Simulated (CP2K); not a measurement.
Runs of CP2K 2026.2 on SiC (Moissanite). Symmetry: P6_3mc, No. 186, hexagonal system. The conventional cell has a = 3.076 Å, b = 3.076 Å, c = 5.048 Å, α = 90.00°, β = 90.00°, γ = 120.00°. Si (site symmetry 3m) is surrounded by 4 C at 1.87 to 1.94 Å. C (site symmetry 3m) has 4 Si at 1.87 to 1.94 Å as nearest neighbours. 

```csv
task,level,potentials or basis,cell,smearing,quickstep method,EPS_DEFAULT,MIXING ALPHA,ADDED_MOS,hirshfeld SHAPE_FUNCTION,gap on the mesh (eV),pressure (GPa),largest force (eV/Å)
atomic charges,PBE,"POTENTIAL_UZH Si GTH-PBE-q4, C GTH-PBE-q4; TZV2P-MOLOPT-PBE-GTH basis",as given,fermi-dirac 0.05 eV,GPW,1.0E-9,0.4,[14],GAUSSIAN,2.54,2.3,0.75
atomic charges,PBE,"POTENTIAL_UZH Si GTH-PBE-q4, C GTH-PBE-q4; DZVP-MOLOPT-PBE-GTH basis",as given,fermi-dirac 0.05 eV,GPW,1.0E-9,0.4,[14],GAUSSIAN,2.71,3.0,0.77
atomic charges,PBE,"POTENTIAL_UZH Si GTH-PBE-q4, C GTH-PBE-q4; TZVP-MOLOPT-PBE-GTH basis",as given,fermi-dirac 0.05 eV,GPW,1.0E-9,0.4,[14],GAUSSIAN,2.57,3.2,0.76
atomic charges,PBE,all electrons (GAPW); pob-DZVP-rev2 basis,as given,fermi-dirac 0.05 eV,GAPW,1.0E-9,0.2,[14],GAUSSIAN,2.80,6.9,0.80
atomic charges,PBE,"GTH_POTENTIALS Si GTH-PBE-q4, C GTH-PBE-q4; SZV-MOLOPT-SR-GTH basis",as given,fermi-dirac 0.05 eV,GPW,1.0E-9,0.4,[8],GAUSSIAN,6.07,20.8,(c)
electron localisation function,PBEsol+D3(BJ),"POTENTIAL_UZH Si GTH-PBE-q4, C GTH-PBE-q4; TZVP-MOLOPT-PBE-GTH basis","atoms moved at random, drawn with an rms of 0.05 Å",fermi-dirac 0.02 eV,GPW,1.0E-10,0.4,[14],-,(b),-1.4,1.52
atomic charges,PBE,all electrons (GAPW); pob-TZVP-rev2 basis,as given,fermi-dirac 0.05 eV,GAPW,1.0E-9,0.2,[14],GAUSSIAN,2.64,(a),0.81
atomic charges,PBE,"GTH_POTENTIALS Si GTH-PBE-q4, C GTH-PBE-q4; TZVP-MOLOPT-GTH basis",as given,fermi-dirac 0.05 eV,GPW,1.0E-9,0.4,[14],GAUSSIAN,2.57,2.8,0.75
atomic charges,PBE,"POTENTIAL_UZH Si GTH-PBE-q4, C GTH-PBE-q4; ccGRB-D basis",as given,fermi-dirac 0.05 eV,GPW,1.0E-9,0.4,[14],GAUSSIAN,2.54,10.7,0.81
atomic charges,PBE,"GTH_POTENTIALS Si GTH-PBE-q4, C GTH-PBE-q4; DZVP-MOLOPT-SR-GTH basis",as given,fermi-dirac 0.05 eV,GPW,1.0E-9,0.4,[14],GAUSSIAN,2.55,2.8,0.77
```

Alike in all rows: no spin polarisation; k mesh 10 × 10 × 5.

**Question.** Estimate the missing entries.

**Answer.** (a) 9.3; (b) 2.25; (c) 1.37.

Caveats: an odd mesh through Γ misses points on the zone boundary, where band edges often lie; the basis of atomic orbitals isn't converged, which shifts pressures, moduli and gaps; a minimal basis gives rough bond lengths, pressures and levels (some runs); forces of over 1 eV/Å show positions far from the minimum, so gaps and moduli don't describe the material at rest (some runs); the potentials were made for another functional, which shifts forces and pressure (some runs).

The runs don't all hold the same shells in valence.

Time and hardware: 10 timed runs behind this (inputs of 4 atoms) took 9.7 s to 2.4 min of wall time each (median 45 s), on one thread of Arm Neoverse V2. Launch command of the longest: `OMP_NUM_THREADS=1 cp2k.psmp -i sic_charges.inp -o sic_charges.out`. The hosts were shared with other jobs.
